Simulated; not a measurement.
**SiOs: distorted cells**

All numbers below come from an electronic-structure code, DFT PBE, scalar-relativistic, plane waves, PAW.

Plane waves to 420 eV, a k mesh through Γ of 12×12×12 on the computed 2-atom cell and Gaussian smearing (0.10 eV); no spin polarisation.

Reference cell:

```yaml
crystal:
  lattice:
    - [2.93779, 0.00000, 0.00000]
    - [0.00000, 2.93779, 0.00000]
    - [0.00000, 0.00000, 2.93779]
  atoms:
    - { symbol: Si, position: [0.50000, 0.50000, 0.50000] }
    - { symbol: Os, position: [0.00000, 0.00000, 0.00000] }
```

Each variant moves atoms of this cell by the vectors given, if any (Å), and then applies a symmetric strain (tensor components, Cartesian axes). The reference cell isn't relaxed at this level. Energies are per atom at zero smearing, counted from the lowest variant. Pressure is positive in compression.

1. strain (xx yy zz yz xz xy, %) -2.56 -1.44 -1.01 1.00 0.18 0.91; moves: Si1 (0.138, 0.095, 0.185); Os2 (-0.138, -0.095, -0.185)
2. no strain; moves: Si1 (-0.179, -0.057, -0.123)
3. no strain; moves: Os2 (-0.054, 0.081, -0.203)
4. strain (xx yy zz yz xz xy, %) 1.01 1.01 -1.99 -0.43 0.43 -0.76
5. no strain; moves: Os2 (-0.156, -0.223, -0.258)
6. strain (xx yy zz yz xz xy, %) -0.88 2.12 -0.88 0.00 0.00 0.00

| variant | ΔE (meV/atom) | P (GPa) | largest force (eV/Å) | space group |
| --- | --- | --- | --- | --- |
| 1 | 698.1 | 57.71 | 7.23 | P1 |
| 2 | 69.2 | 11.86 | 1.56 | P1 |
| 3 | 67.4 | 11.81 | 1.49 | P1 |
| 4 | 4.0 | 6.70 | 0.00 | C2/m |
| 5 | 266.2 | 22.67 | 3.85 | P1 |
| 6 | 0.0 | 5.52 | 0.00 | P4/mmm |

Spin–orbit coupling is left out, which can shift energies with elements as heavy as these.

Run times: 6 timed runs behind this (PBE single point; inputs of 2 atoms) took 8.3 to 57 s of wall time each (median 54 s), on one thread (processor not recorded). Launch command: `dft run input.yaml --threads 1 --pin off --max-ram 1331MiB --backend cpu --events-out ev --progress --plain --runs-dir out`. The program was a development build.
